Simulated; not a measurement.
BiO: the effect of target pressure

Crystal: BiO.

```
Bi O
1.0
     1.99990    1.15464    3.12233
    -1.99990    1.15464    3.12233
     0.00000   -2.30928    3.12233
Bi O
1 1
Cartesian
  0.0000 0.0000 0.0681
  0.0000 0.0000 2.5078
```

The cell comes from a database or a generator and needn't be the stable form of this composition.

Alike in all runs:

```yaml
Program: an electronic-structure code
Task: relaxation of cell and atoms
Functional: PBE
Potentials_or_basis: built-in PAW
Cutoff: "420 eV (not typed: the program's choice for these potentials)"
k_mesh: 8 × 8 × 8
Occupations: fermi-dirac, width 0.05 eV
Spin: no spin polarisation
```

Each run relaxes the cell or the atoms first.

```csv
target pressure,relaxed volume (Å³/atom)
0 GPa,21.76
2 GPa,21.20
5 GPa,?
10 GPa,16.60
20 GPa,15.33
30 GPa,14.55
```

Problem. What does the run with target pressure 5 GPa give?

Solution. Relaxed volume 19.84 Å³/atom.

Worked out: A parabola through the other rows of the relaxed volume, of slope -0.468 Å³/atom per GPa there, gives 19.28 Å³/atom, against the run's 19.84.

Caveats: the plane-wave basis is chosen anew once the cell has moved, so the energies of steps on either side of that aren't comparable; an odd number of electrons without spin polarisation forces a metal; a magnetic or distorted state may lie lower; the volume moved by over 15 % (some runs).

Timing: 6 timed runs behind this (PBE cell relaxation; inputs of 2 atoms) needed 17 to 55 s of wall time each (median 47 s), on 2 threads of Arm Neoverse V1. Launch command: `dft run input.yaml --threads 2 --pin off --max-ram 5632MiB --backend cpu --events-out ev --progress --plain --runs-dir out`. The hosts were shared, so the times are rough. The program was a development build.
